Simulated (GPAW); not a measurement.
# GaIr in GPAW: convergence with bands over the usual count

Crystal: GaIr.

```
Ir Ga
1.0
     3.00400    0.00000    0.00000
     0.00000    3.00400    0.00000
     0.00000    0.00000    3.00400
Ir Ga
1 1
Cartesian
  1.5020 1.5020 1.5020
  0.0000 0.0000 0.0000
```

| Item | Value |
| --- | --- |
| Program | GPAW 26.7.0 |
| Task | convergence study |
| Functional | PBE |
| Potentials or basis | GPAW PAW data sets (gpaw-data 1.2.1) |
| Cutoff | 600 eV |
| Basis | pw |
| k mesh | 9 × 9 × 9 |
| Occupations | fermi-dirac, width 0.05 eV |
| Spin | no spin polarisation |

These are the settings of the first run; the series varies bands over the usual count, with any setting tied to it.

Hardware: 1 thread of Arm Neoverse V1, with other jobs on the host.

```tsv
bands over the usual count	energy less the tightest run, at zero smearing (meV/atom)	SCF cycles	CPU time (s)	peak memory (GiB)
0.72	0.00	9	11	0.14
0.8	0.00	9	11	0.14
0.9	0.00	9	12	0.14
1	0.00	10	14	0.14
1.3	0.00	10	18	0.15
1.7	0.00	10	23	0.15
2.5	0.00	10	33	0.16
```

Against the tightest run, the energy stays within 1 meV/atom from 0.72 on. The tightest run that finished is the yardstick and may itself not be fully converged.

Spin-orbit coupling is left out, which matters for the levels of Ir.
